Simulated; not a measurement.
## Vibrational response of Al3FeSi2

Computed with DFT PBE, scalar-relativistic, plane waves, PAW. Plane waves to 420 eV; Γ-centred k mesh 10×10×10; Fermi-Dirac smearing of 0.15 eV. No spin polarisation. Phonons by linear response, acoustic sum rule imposed.

Equilibrium structure at this level:
```yaml
crystal:
  lattice:
    - [-3.02804, 3.02804, 4.77820]
    - [3.02804, -3.02804, 4.77820]
    - [3.02804, 3.02804, -4.77820]
  atoms:
    - { symbol: Al, position: [0.49787, 0.49787, 0.00000] }
    - { symbol: Al, position: [0.99787, 0.99787, 0.00000] }
    - { symbol: Al, position: [0.48373, 0.30601, 0.50000] }
    - { symbol: Al, position: [0.80601, 0.98373, 0.50000] }
    - { symbol: Al, position: [0.98373, 0.48373, 0.17772] }
    - { symbol: Al, position: [0.30601, 0.80601, 0.82228] }
    - { symbol: Fe, position: [0.75451, 0.75451, 0.00000] }
    - { symbol: Fe, position: [0.25451, 0.25451, 0.00000] }
    - { symbol: Si, position: [0.50046, 0.70741, 0.50000] }
    - { symbol: Si, position: [0.20741, 0.00046, 0.50000] }
    - { symbol: Si, position: [0.00046, 0.50046, 0.79305] }
    - { symbol: Si, position: [0.70741, 0.20741, 0.20695] }
```

It was relaxed at this level from a Materials Project cell. In a metal, frequencies depend on the k mesh and the smearing, soft modes most.

Optical modes at Γ:
| frequency (cm⁻¹) | degeneracy |
| --- | --- |
| 137 | 2 |
| 148 | 2 |
| 151 | 1 |
| 204 | 2 |
| 223 | 1 |
| 223 | 1 |
| 231 | 2 |
| 238 | 1 |
| 246 | 2 |
| 261 | 1 |
| 270 | 2 |
| 274 | 1 |
| 288 | 1 |
| 302 | 1 |
| 307 | 2 |
| 314 | 1 |
| 321 | 1 |
| 337 | 1 |
| 342 | 2 |
| 365 | 2 |
| 370 | 1 |
| 379 | 1 |
| 430 | 1 |
| 472 | 1 |

All 33 optical modes at Γ are real: no displacement of atoms at fixed cell lowers the energy to second order. Strains and modes at other wave vectors aren't tested by this run.

The PBE phonon run behind this took 12 min (wall time) on 4 threads of Intel Xeon 6975P-C (Granite Rapids), with a peak memory of 4.8 GiB. Launch command: `dft run input.yaml --threads 4 --pin off --max-ram 8192MiB --backend cpu --events-out ev --progress --plain --runs-dir out`. The host was shared, so the time is rough. The program was a development build.
